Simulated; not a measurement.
## AlFe₃: a prediction, then the measurements

These are results of an electronic-structure code, DFT PBE, scalar-relativistic, plane waves, PAW, not measurements.

Plane waves to 420 eV, a k mesh through Γ of 14×14×14 on the computed 4-atom cell and Gaussian smearing (0.10 eV); collinear spin from starting moments 0.0 2.6 2.1 2.1 μB.

Relaxed structure:

```xyz
4
Lattice="0.0000 2.8697 2.8697 2.8697 0.0000 2.8697 2.8697 2.8697 0.0000" Properties=species:S:1:pos:R:3 pbc="T T T"
Al    0.0000    0.0000    0.0000
Fe    2.8697    2.8697    2.8697
Fe    1.4348    1.4348    1.4348
Fe    4.3045    4.3045    4.3045
```

| Property | Result |
| --- | --- |
| Space group | Fm-3m (No. 225) |
| Volume per atom | 79.7 bohr³ |
| Formation energy from the elements' standard states (uncorrected) | -0.188 eV/atom |
| Kohn–Sham band gap | none (metal) |
| Density of states at the Fermi level | 2.7 states/eV per cell |
| Orbital (Löwdin) character within 0.5 eV of the Fermi level | Fe 3d 90 % |
| Bader charge by site (e) | Al (1 in the cell) 1.52, Fe (1 in the cell) -0.06, Fe (2 in the cell) -0.73 |
| Total moment | 5.95 μB per cell |
| Moment by site (μB) | Al1 -0.08, Fe2 2.40, Fe3 1.91, Fe4 1.91 |

Only this magnetic start was tried.

**Against measurements.**

Against the measured lattice constant a of AlFe3, 5.78 Å (a printed reference work (data compilation)), the calculated 5.739 Å is off by -0.7 %. The calculation is for 0 K without zero-point motion.

It was relaxed from a Materials Project cell. Löwdin shares on free-atom orbitals overweight diffuse shells.

Of two of the runs behind this (inputs of 4 atoms), the shorter took 1.8 min of wall time and the longer 3.4 min, on one thread of Intel Xeon at 2.7 GHz. Among them: PBE cell relaxation, 3.4 min. Launch command: `dft run input.yaml --threads 1 --pin off --max-ram 2560MiB --backend cpu --events-out ev --progress --plain --runs-dir out`. The hosts were shared with other jobs. The program was a development build.
